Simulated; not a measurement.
MnPt3 under changes of volume

One of the cells (14.830 Å³/atom); the others are scaled copies at fixed shape and fractional positions:

```
Pt Mn
1.0
     3.90000    0.00000    0.00000
     0.00000    3.90000    0.00000
     0.00000    0.00000    3.90000
Pt Mn
3 1
Direct
  0.50000 0.50000 0.00000
  0.50000 0.00000 0.50000
  0.00000 0.50000 0.50000
  0.00000 0.00000 0.00000
```

- Program: an electronic-structure code
- Functional: r2SCAN
- Potentials or basis: built-in PAW
- Cutoff: 500 eV (not typed: the program's choice for these potentials)
- k mesh: 7 × 7 × 7
- Occupations: fermi-dirac, width 0.05 eV
- Spin: collinear spin, ferromagnetic start
- Starting moments: [0.0, 0.0, 0.0, 4.0] μB

```csv
volume (Å³/atom),energy over the lowest point (meV/atom),pressure (GPa),moment (μB per cell)
13.940,51.76,18.7,4.38
14.237,23.54,12.1,4.39
14.533,?,?,?
14.830,0.00,1.2,4.41
15.126,2.16,-3.2,4.43
15.423,12.09,-7.1,4.45
15.720,28.66,-10.4,4.50
```

Problem. What does the run at 14.533 Å³/atom give?

Solution. Energy over the lowest point 6.73 meV/atom; pressure 6.3 GPa; moment 4.40 μB per cell.

Worked out: A Birch-Murnaghan fit of order 3 (a polynomial in V^(-2/3)) to the other rows has its minimum at 14.90 Å³/atom with B0 = V·E''(V) = 232 GPa and B' = 5.6. It gives 6.76 meV/atom at 14.533 Å³/atom, against the run's 6.73, and -dE/dV = 6.2 GPa, against 6.3. A parabola through the other rows of the moment, of slope 0.0389 μB per Å³/atom there, gives 4.39 μB, against the run's 4.40.

Energies are extrapolated to zero smearing.

Caveats: the magnetic or orbital state may not be the lowest; the PAW data sets come from PBE, with cores solved anew for the run's functional, which leaves a small shift of forces and pressure.

Cost: 7 timed runs behind this (r2SCAN single point; inputs of 4 atoms) took 9.7 to 13 s of wall time each (median 11 s), on 2 threads of AMD EPYC 7R13 (Zen 3). Launch command: `dft run input.yaml --threads 2 --pin off --max-ram 5632MiB --backend cpu --events-out ev --progress --plain --runs-dir out`. The hosts were shared, so the times are rough. The program was a development build.
